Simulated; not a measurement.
# Structures of RhPb: which is lowest?

Plane-wave DFT with scalar-relativistic PAW potentials, cutoff 420 eV, Γ-centred meshes chosen by cell and gap, Gaussian smearing with energies taken to zero width. Every cell was relaxed (cell and atoms) in a run of its own, within the symmetry of its start. Functional: PBEsol.

Relaxed structures (starts from databases or built by putting these elements on another compound's sites):
A. Pm-3m, 2 atoms in the computed cell, a = 3.323 Å; sites (symmetry × multiplicity) Pb m-3m × 1, Rh m-3m × 1; start: built
B. P6/mmm, 6 atoms in the computed cell, a = 5.663 Å, c = 4.443 Å; sites (symmetry × multiplicity) Rh mmm × 3, Pb -6m2 × 2 + 6/mmm × 1; start: database

Problem. Rank them by energy. Could pressure change the order?

Solution.
| structure | group | E − E(lowest) (meV/atom) | V (Å³/atom) | gap on mesh (eV) |
| --- | --- | --- | --- | --- |
| B | P6/mmm | 0.0 | 20.56 | 0.00 |
| A | Pm-3m | 190 | 18.34 | 0.00 |

B is lowest, 190 meV/atom under A. A is denser by 2.22 Å³/atom, so pressure favours it: ΔE/ΔV, with ΔE in eV and 1 eV/Å³ = 160.2 GPa, gives about 14 GPa for equal enthalpy if both cells were rigid, a rough figure since the two compress differently. Other structures may lie lower than all of these, and vibrations aren't counted.

Spin-orbit coupling is left out, which matters for the bands of heavy elements. For Tl, Pb and Bi spin-orbit coupling shifts energies too.

Time and hardware: of two timed runs behind this (PBEsol cell relaxation; inputs of 2 to 6 atoms), the shorter needed 7.2 s of wall time and the longer 34 s, on 1 to 2 threads of Arm Neoverse V2 or Intel Xeon 6975P-C (Granite Rapids). Launch command of the longer: `dft run input.yaml --threads 2 --pin off --max-ram 5120MiB --backend cpu --events-out ev --progress --plain --runs-dir out`. The hosts were shared, and the program was a development build.
